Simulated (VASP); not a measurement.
Crystal: YSi2Os2.

```xyz
5
Lattice="-2.0677 2.0677 4.8454 2.0677 -2.0677 4.8454 2.0677 2.0677 -4.8454" Properties=species:S:1:pos:R:3 pbc="T T T"
Os    2.0677    0.0000    2.4227
Os    0.0000    2.0677    2.4227
Y     0.0000    0.0000    0.0000
Si    0.0000    0.0000    6.0567
Si    0.0000    0.0000    3.6340
```

| Quantity | Value |
| --- | --- |
| Program | VASP 6.6.1 |
| Task | relaxation of cell and atoms |
| Functional | r2SCAN |
| Potentials or basis | VASP PAW PBE potentials, release 64 (Os, Y_sv, Si) |
| Cutoff | 600 eV |
| k mesh | 9 × 9 × 9 |
| Occupations | methfessel-paxton, width 0.1 eV |
| Spin | no spin polarisation |

At the start: pressure 0.3 GPa; volume 16.57 Å³/atom.

Where does the relaxation end?

Over 7 steps the energy falls by 6.2 meV/atom and the volume is 16.72 Å³/atom (+0.9 %); space group I4/mmm (No. 139, to 0.05 Å).

The path:
| step | energy change (eV) | largest force (eV/Å) | pressure (GPa) | volume (Å³) |
| --- | --- | --- | --- | --- |
| 1 | 0.0000 | 0.5825 | 0.33 | 82.86 |
| 2 | -0.0237 | 0.1531 | 0.39 | 83.27 |
| 3 | -0.0272 | 0.0677 | 0.45 | 83.50 |
| 4 | -0.0281 | 0.0831 | -1.42 | 84.22 |
| 5 | -0.0295 | 0.0161 | -0.61 | 83.90 |
| 6 | -0.0305 | 0.0035 | 0.36 | 83.46 |
| 7 | -0.0308 | 0.0075 | 0.03 | 83.61 |

Final structure:
```
Os Y Si
1.0
    -2.08758    2.08758    4.79627
     2.08758   -2.08758    4.79627
     2.08758    2.08758   -4.79627
Os Y Si
2 1 2
Direct
  0.25000 0.75000 0.50000
  0.75000 0.25000 0.50000
  0.00000 0.00000 0.00000
  0.62982 0.62982 0.00000
  0.37018 0.37018 0.00000
```

Caveat: the PAW data sets were made with another functional, which shifts forces and pressure a little.

Timing: the r2SCAN cell relaxation behind this (5 atoms in its input) took 44 min of wall time on one MPI rank of Intel Xeon 6975P-C (Granite Rapids). Command: `mpirun -np 1 vasp_std > vasp.out`. The host was shared, so the time is rough.
